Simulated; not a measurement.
Debugging relaxations under a series of pressures of K, space group Fm-3m (Python API).

Notebook, run cell by cell (the value of a cell's last expression is shown):

**Cell 1**
```python
import dft as az
import numpy as np
```

**Cell 2**
```python
def edges_and_angles(cell):
    cell = np.asarray(cell)
    a, b, c = np.linalg.norm(cell, axis=1)
    cosines = cell[1] @ cell[2] / (b * c), cell[0] @ cell[2] / (a * c), cell[0] @ cell[1] / (a * b)
    return (a, b, c, *np.degrees(np.arccos(cosines)))
```

**Cell 3**
```python
lattice = az.Lattice.of(
    (0.0, 2.524, 2.524),
    (2.524, 0.0, 2.524),
    (2.524, 2.524, 0.0),
)
sites = [
    ("K", (0.0, 0.0, 0.0)),
]
structure = az.Crystal(lattice=lattice)
for symbol, position in sites:
    structure = structure.atom(symbol, position)
```

**Cell 4**
```python
len(structure.resolved().sites)
```
Output:
```text
1
```

**Cell 5**
```python
calc = (
    structure.calculation()
    .functional("r2scan")
    .basis(600)
    .occupations("gaussian", width=0.05)  # fractional filling near the Fermi level
    .kpoints(mesh=(9, 9, 9))
)
```

**Cell 6**
```python
# H = F + PV, with 1 GPa A^3 = 1/160.21766 eV
rows = []
for pressure in [0, 10, 20, 30, 40]:
    res = calc.relax(cell=True, pressure=pressure, max_steps=30, fix_cell=["z"]).run()
    cell = res.lattice.cell_ang
    n_atoms = len(res.lattice.sites)
    volume = abs(np.linalg.det(cell)) / n_atoms
    enthalpy = res.report["free_energy_ev"] / n_atoms + pressure * volume / 160.21766
    rows.append((pressure, volume, enthalpy, *edges_and_angles(cell)))
    print(f"{pressure} GPa done: {volume:.4f} A^3/atom")
```
Output:
```text
Traceback (most recent call last):
  File "<cell 6>", line 4, in <module>
    res = calc.relax(cell=True, pressure=pressure, max_steps=30, fix_cell=["z"]).run()
          ~~~~~~~~~~^^^^^^^^^^^^^^^^^^^^^^^^^^^^^^^^^^^^^^^^^^^^^^^^^^^^^^^^^^^^
  ...
dft.errors.InputError: .relax(fix_cell[0]='z'): not one of a, b, c, alpha, beta, gamma, b/a, c/a, c/b, volume, angles, shape  [relax.cell.fix[]]
```

Why does it end like this?

The fault: unknown cell word. The correction:

```diff
--- before
+++ after
@@
 for pressure in [0, 10, 20, 30, 40]:
-    res = calc.relax(cell=True, pressure=pressure, max_steps=30, fix_cell=["z"]).run()
+    res = calc.relax(cell=True, pressure=pressure, max_steps=30).run()
     cell = res.lattice.cell_ang
```

The cells in order, each with its output:

(earlier cells as before)

In [6]:
```python
# H = F + PV, with 1 GPa A^3 = 1/160.21766 eV
rows = []
for pressure in [0, 10, 20, 30, 40]:
    res = calc.relax(cell=True, pressure=pressure, max_steps=30).run()
    cell = res.lattice.cell_ang
    n_atoms = len(res.lattice.sites)
    volume = abs(np.linalg.det(cell)) / n_atoms
    enthalpy = res.report["free_energy_ev"] / n_atoms + pressure * volume / 160.21766
    rows.append((pressure, volume, enthalpy, *edges_and_angles(cell)))
    print(f"{pressure} GPa done: {volume:.4f} A^3/atom")
```
```text
0 GPa done: 76.7647 A^3/atom
10 GPa done: 35.8378 A^3/atom
20 GPa done: 27.1806 A^3/atom
30 GPa done: 21.8345 A^3/atom
40 GPa done: 19.1641 A^3/atom
```

In [7]:
```python
print(" P (GPa)  V (A^3/atom)  H (eV/atom)     a       b       c")
for row in rows:
    print("{:8.1f} {:12.4f} {:14.5f} {:7.4f} {:7.4f} {:7.4f}".format(*row[:6]))
p, v = np.array([row[0] for row in rows], float), np.array([row[1] for row in rows])
print("mean bulk modulus between rows (GPa):", np.round(-np.diff(p) / np.diff(np.log(v)), 1))
```
```text
 P (GPa)  V (A^3/atom)  H (eV/atom)     a       b       c
     0.0      76.7647    -1542.47730  4.7704  4.7704  4.7704
    10.0      35.8378    -1539.52732  3.7007  3.7007  3.7007
    20.0      27.1806    -1537.59222  3.3749  3.3749  3.3749
    30.0      21.8345    -1536.07401  3.1373  3.1373  3.1373
    40.0      19.1641    -1534.80833  3.0038  3.0038  3.0038
mean bulk modulus between rows (GPa): [13.1 36.2 45.7 76.7]
```

Notes:
- Absolute energies stand on the zero of these potentials, so only differences at equal settings mean something.
- At a fixed pressure a relaxation lowers the enthalpy F + PV, while F alone can rise.
- The mesh is modest for a metal, so energies can be off by several to tens of meV an atom and pressures by half a GPa or more; differences at equal mesh fare better.
- This isn't the structure that K takes at ambient conditions.
- Symmetry holds the cell in this phase, whether or not it is the stable one at each pressure.
- It ran for 37 s on 1 thread of Intel(R) Xeon(R) 6975P-C (Granite Rapids), on a shared host, peak memory 0.71 GiB.

(Lines on the test bed's own set-up are left out of the output.)
